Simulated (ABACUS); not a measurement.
# TiAs (P6_3/mmc) in ABACUS: reference runs

How does TiAs come out in PBEsol? The cell is run as given and disturbed.

Everything below comes from runs of ABACUS 3.10.1. Logs are shortened: lines on timing, memory, paths and dates and some standing lists are left out, and cuts for length are marked.

### 1 The crystal as given

It takes space group P6_3/mmc (No. 194, hexagonal). The conventional cell has a = 3.680 Å, b = 3.680 Å, c = 6.024 Å, α = 90.00°, β = 90.00°, γ = 120.00°. Around As (site symmetry -6m2) lie 6 Ti at 2.60 Å. Ti (site symmetry -3m) is surrounded by 6 As at 2.60 Å.

The cell is a database's computed one.

### 2 Single point, PBEsol

The input, INPUT:

```
INPUT_PARAMETERS
suffix              TiAs
calculation         scf
basis_type          pw
pseudo_dir          ./
symmetry            1
dft_functional      pbesol
ecutwfc             84
pseudo_rcut         7
nspin               1
nbands              33
ks_solver           dav
smearing_method     fd
smearing_sigma      0.00367493
scf_thr             1e-08
scf_nmax            100
mixing_type         broyden
mixing_beta         0.7
cal_force           1
cal_stress          1
kpar                4
```

The input, STRU:

```
ATOMIC_SPECIES
As 74.9216 As.upf
Ti 47.8670 Ti.upf

LATTICE_CONSTANT
1.8897261246

LATTICE_VECTORS
3.6801875022 0.0000000000 0.0000000000
-1.8400937511 3.1871358676 0.0000000000
0.0000000000 0.0000000000 6.0236670400

ATOMIC_POSITIONS
Direct

As
0.0
2
0.3333333333 0.6666666667 0.2500000000 1 1 1
0.6666666667 0.3333333333 0.7500000000 1 1 1

Ti
0.0
2
0.0000000000 0.0000000000 0.0000000000 1 1 1
0.0000000000 0.0000000000 0.5000000000 1 1 1
```

The input, KPT:

```
K_POINTS
0
Gamma
8 8 5 0 0 0
```

Potentials or basis: PseudoDojo NC SR 0.4.1 PBEsol standard, plane waves.

Command:

```console
$ OMP_NUM_THREADS=1 mpirun -np 4 abacus > log
```

running log:

```text
ABACUS v3.10.1

               Atomic-orbital Based Ab-initio Computation at UStc

 ------------------------------------------------------------------------------------

 READING GENERAL INFORMATION
                           global_out_dir = OUT.TiAs/
                           global_in_card = INPUT
                               pseudo_dir = ./
                              orbital_dir =
                                    DSIZE = 4
                                    GSIZE = 1

 READING UNITCELL INFORMATION
                                    ntype = 2
                  lattice constant (Bohr) = 1.88973
              lattice constant (Angstrom) = 1

 READING ATOM TYPE 1
                               atom label = As
                      L=0, number of zeta = 1
                      L=1, number of zeta = 1
                      L=2, number of zeta = 1
             number of atom for this type = 2

 READING ATOM TYPE 2
                               atom label = Ti
                      L=0, number of zeta = 1
                      L=1, number of zeta = 1
                      L=2, number of zeta = 1
             number of atom for this type = 2

                        TOTAL ATOM NUMBER = 4
DIRECT COORDINATES
    atom                   x                   y                   z     mag                  vx                  vy                  vz
taud_As1            0.3333333333        0.6666666667        0.2500000000  0.0000        0.0000000000        0.0000000000        0.0000000000
taud_As2            0.6666666667        0.3333333333        0.7500000000  0.0000        0.0000000000        0.0000000000        0.0000000000
taud_Ti1            0.0000000000        0.0000000000        0.0000000000  0.0000        0.0000000000        0.0000000000        0.0000000000
taud_Ti2            0.0000000000        0.0000000000        0.5000000000  0.0000        0.0000000000        0.0000000000        0.0000000000

                          Volume (Bohr^3) = 476.791
                             Volume (A^3) = 70.6531

 Lattice vectors: (Cartesian coordinate: in unit of a_0)
             +3.68019                  +0                  +0
             -1.84009            +3.18714                  +0
                   +0                  +0            +6.02367
 Reciprocal vectors: (Cartesian coordinate: in unit of 2 pi/a_0)
            +0.271725           +0.156881                  -0
                   -0           +0.313761                  -0
                   +0                  -0           +0.166012
 The esolver type has been set to : ksdft_pw

                PAO radial cut off (Bohr) = 7

 Read in pseudopotential file is As.upf
                     pseudopotential type = NC
          exchange-correlation functional = PBESOL
                 nonlocal core correction = 1
                        valence electrons = 15
                                     lmax = 2
                           number of zeta = 3
[... 7 lines left out ...]
                PAO radial cut off (Bohr) = 7

[... 189 lines left out ...]
 projector 1 L=0
 projector 2 L=0
 projector 3 L=1
 projector 4 L=1
 projector 5 L=2
 projector 6 L=2
      TOTAL NUMBER OF NONLOCAL PROJECTORS = 72

 Init Non-Local PseudoPotential table :
 Init Non-Local-Pseudopotential done.

                                     npwx = 6243

 Make real space PAO into reciprocal space.
       max mesh points in Pseudopotential = 701
     dq(describe PAO in reciprocal space) = 0.01
                                    max q = 1104

 number of pseudo atomic orbitals for As is 3
WARNING: norm of atomic wavefunction # 2 of atomic type As is 0.99998, renormalized
WARNING: norm of atomic wavefunction # 3 of atomic type As is 0.998504, renormalized

 number of pseudo atomic orbitals for Ti is 4
WARNING: norm of atomic wavefunction # 3 of atomic type Ti is 0.999523, renormalized
WARNING: norm of atomic wavefunction # 4 of atomic type Ti is 0.990928, renormalized

 -------------------------------------------
[... 5 lines left out ...]

 Notice: Threshold on eigenvalues was too large.
 hsover_error=0.54 > DRHO=0.184871
 Origin diag ethr = 0.01
 New diag ethr = 0.000342355

 Density error is 0.179929633146
                          Error Threshold = 0.000342354565026
----------------------------------------------------------
     Energy           Rydberg                 eV
----------------------------------------------------------
 E_KohnSham     -661.1484303897      -8995.3858770570
 E_Harris       -664.1604744739      -9036.3668392288
 E_Fermi        1.0186818810         13.8598780306
----------------------------------------------------------
[... 75 lines left out ...]
 Density error is 6.1837659518e-09
                          Error Threshold = 3.38578256729e-10
----------------------------------------------------------
     Energy           Rydberg                 eV
----------------------------------------------------------
 E_KohnSham     -661.2178223110      -8996.3300025808
 E_KS(sigma->0) -661.2165217731      -8996.3123078550
 E_Harris       -661.2181110474      -8996.3339310420
 E_band         -51.4833078436       -700.4663385612
 E_one_elec     -272.7241977050      -3710.6030712660
 E_Hartree      162.0943650366       2205.4069781902
 E_xc           -128.8352670711      -1752.8937355188
 E_Ewald        -421.7501214958      -5738.2047845347
 E_entropy(-TS) -0.0026010758        -0.0353894515
 E_descf        0.0000000000         0.0000000000
 E_exx          0.0000000000         0.0000000000
 E_Fermi        0.9833951855         13.3797779091
----------------------------------------------------------

 charge density convergence is achieved
 final etot is -8996.3300026 eV
 EFERMI = 13.379777909 eV

 STATE ENERGY(eV) AND OCCUPATIONS    NSPIN == 1
 1/8 kpoint (Cartesian) = 0.0000 0.0000 0.0000 (6243 pws)
       1       -43.7363     0.00625000
       2       -43.7077     0.00625000
       3       -22.0634     0.00625000
       4       -22.0634     0.00625000
       5       -22.0565     0.00625000
       6       -22.0565     0.00625000
[... 200 lines left out ...]
      32        14.9217    1.51688e-15
      33        16.3388    7.45967e-28

[... levels at 2 further k points ...]

------------------------------------------------------------------------------------------
 TOTAL-FORCE (eV/Angstrom)
------------------------------------------------------------------------------------------
                       As1         0.0000000000         0.0000000000         0.0000000000
                       As2         0.0000000000         0.0000000000         0.0000000000
                       Ti1         0.0000000000         0.0000000000         0.0000000000
                       Ti2         0.0000000000         0.0000000000         0.0000000000
------------------------------------------------------------------------------------------

----------------------------------------------------------------
 TOTAL-STRESS (KBAR)
----------------------------------------------------------------
       -41.0801415939        -0.0000000000        -0.0000000000
         0.0000000000       -41.0801415937         0.0000000000
         0.0000000000        -0.0000000000       -23.9672341579
----------------------------------------------------------------
 TOTAL-PRESSURE: -35.375839 KBAR

 --------------------------------------------
 !FINAL_ETOT_IS -8996.3300025807820930 eV
 --------------------------------------------
```

stdout:

```text
ABACUS v3.10.1

               Atomic-orbital Based Ab-initio Computation at UStc

%%%%%%%%%%%%%%%%%%%%%%%%%%%%%%%%%%%%%%%%%%%%%%%%%%%%%%%%%%%%%%%%%%%%%%%%%%%%%%%%%%%%%%%%%%%%%%%%%%%%%%%%%
 Warning: the number of valence electrons in pseudopotential > 5 for As: [Ar] 3d10 4s2 4p3
[... 35 lines left out ...]
 TOTAL-STRESS (KBAR)
----------------------------------------------------------------
       -41.0801415939        -0.0000000000        -0.0000000000
         0.0000000000       -41.0801415937         0.0000000000
         0.0000000000        -0.0000000000       -23.9672341579
----------------------------------------------------------------
 TOTAL-PRESSURE: -35.375839 KBAR
```

Wall time 55 s (4 MPI ranks of Intel Xeon Platinum 8488C (Sapphire Rapids), shared host); peak memory 0.68 GiB.

Results:

```yaml
Free_energy: -8996.3300 eV
Pressure: -3.5 GPa
Band_gap_on_the_k_mesh: none (metal or under the smearing width)
```

Caveat: there are fewer bands than atomic start orbitals, so a level may be missed at k points of high symmetry.

### 3 Single point, PBEsol (atoms moved at random, drawn with an rms of 0.05 Å)

INPUT is that of step 2.

The input, STRU:

```
ATOMIC_SPECIES
As 74.9216 As.upf
Ti 47.8670 Ti.upf

LATTICE_CONSTANT
1.8897261246

LATTICE_VECTORS
3.6801875022 0.0000000000 0.0000000000
-1.8400937511 3.1871358676 0.0000000000
0.0000000000 0.0000000000 6.0236670400

ATOMIC_POSITIONS
Direct

As
0.0
2
0.3456540000 0.6695430000 0.2464600000 1 1 1
0.6804810000 0.3479180000 0.7531990000 1 1 1

Ti
0.0
2
-0.0087400000 -0.0069200000 -0.0024760000 1 1 1
0.0037780000 0.0067430000 0.4826350000 1 1 1
```

KPT is that of step 2.

Potentials or basis: PseudoDojo NC SR 0.4.1 PBEsol standard, plane waves.

Command:

```console
$ OMP_NUM_THREADS=1 mpirun -np 4 abacus > log
```

It took 5.4 min on 4 MPI ranks of Intel Xeon Platinum 8488C (Sapphire Rapids), shared host; peak memory 1.2 GiB.

Results (log left out):

| Item | Value |
| --- | --- |
| Free energy | -8996.2489 eV |
| Pressure | -2.9 GPa |
| Largest force | 0.952 eV/Å |
| Band gap on the k mesh | none (metal or under the smearing width) |

Forces on the atoms (eV/Å):
```
As  -0.426 -0.051 -0.172
As  -0.186 -0.390 -0.635
Ti   0.405  0.463 -0.122
Ti   0.206 -0.022  0.929
```

Stress tensor (GPa, compression positive):
```
-3.93  0.47  0.06
 0.47 -2.88  0.15
 0.06  0.15 -1.93
```

Levels at points of the mesh, in eV from the Fermi level:
```
           k point  band 25  band 26  band 27  band 28  band 29  band 30
(0.00, 0.00, 0.00)    -0.27    -0.27    -0.14    -0.10     0.83     0.85
(0.50, 0.00, 0.00)    -2.92    -1.53    -1.44     0.59     1.06     1.08
(0.00, 0.50, 0.00)    -2.89    -1.63    -1.31     0.57     1.06     1.09
(0.50, 0.50, 0.00)    -2.94    -1.66    -1.29     0.62     1.05     1.08
```

Caveat: there are fewer bands than atomic start orbitals, so a level may be missed at k points of high symmetry.
